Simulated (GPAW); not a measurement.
**InP: relaxation of cell and atoms with RPBE+D4**

Crystal: InP.

```xyz
2
Lattice="0.0000 2.9305 2.9305 2.9305 0.0000 2.9305 2.9305 2.9305 0.0000" Properties=species:S:1:pos:R:3 pbc="T T T"
In    0.0000    0.0000    0.0000
P     4.3957    4.3957    4.3957
```

```
Program             : GPAW 26.7.0
Task                : relaxation of cell and atoms
Functional          : RPBE
Dispersion          : D4
Potentials or basis : the program's PAW data sets (release 1.2.1) made for this functional
Cutoff              : 600 eV
Basis               : pw
k mesh              : 8 × 8 × 8
Occupations         : fermi-dirac, width 0.05 eV
Spin                : no spin polarisation
Target pressure     : 5 GPa
Maxiter             : 150
Optimizer           : BFGS
Fmax                : 0.01 eV/Å
Max steps           : 100
Target pressure     : 5 GPa
Convergence         : density=1e-05 forces=0.0001
```

```yaml
Relaxed_volume: 23.78 Å³/atom
Relaxed_cell: a = 4.067 Å, b = 4.067 Å, c = 4.067 Å, α = 60.00°, β = 60.00°, γ = 60.00°
Space_group_after_relaxing_to_0.05_Å: F-43m (No. 216)
Energy_change_on_relaxing_the_enthalpy_is_what_falls: +23.6 meV/atom
Ionic_steps: 4
Pressure_after_relaxing: 5.0 GPa
Band_gap_on_the_k_mesh: 1.15 eV, direct
Dispersion_energy_per_atom: -0.646 eV
```

Step by step:
| step | energy change (eV) | largest force (eV/Å) | pressure (GPa) | volume (Å³) |
| --- | --- | --- | --- | --- |
| 1 | 0.0000 | 0.0000 | 0.61 | 50.33 |
| 2 | 0.0054 | 0.0000 | 1.65 | 49.60 |
| 3 | 0.0518 | 0.0000 | 5.25 | 47.43 |
| 4 | 0.0472 | 0.0000 | 4.99 | 47.57 |

Final structure:
```yaml
crystal:
  lattice:
    - [0.00000, 2.87586, 2.87586]
    - [2.87586, 0.00000, 2.87586]
    - [2.87586, 2.87586, 0.00000]
  atoms:
    - { symbol: In, position: [0.00000, 0.00000, 0.00000] }
    - { symbol: P, position: [0.75000, 0.75000, 0.75000] }
```

Levels at points of the mesh, in eV from the valence-band top:
| k point | band 7 | band 8 | band 9 | band 10 | band 11 | band 12 |
| --- | --- | --- | --- | --- | --- | --- |
| (0.00, 0.00, 0.00) | 0.00 | 0.00 | 0.00 | 1.15 | 4.10 | 4.10 |
| (0.50, 0.00, 0.00) | -6.00 | -1.06 | -1.06 | 1.74 | 4.84 | 4.84 |
| (0.50, 0.50, 0.00) | -5.96 | -2.52 | -2.52 | 1.77 | 2.35 | 9.72 |
| (0.50, 0.50, 0.50) | -6.00 | -1.06 | -1.06 | 1.74 | 4.84 | 4.84 |

It took 2 min on 1 thread of Arm Neoverse V1, with other jobs on the host, peak memory 0.24 GiB.

Caveat: the real-space grid changes only in steps as the cell moves; spin-orbit coupling is left out, which moves the levels of the heavy elements. Expect the measured gap to be larger: semilocal functionals such as RPBE lack the derivative discontinuity.
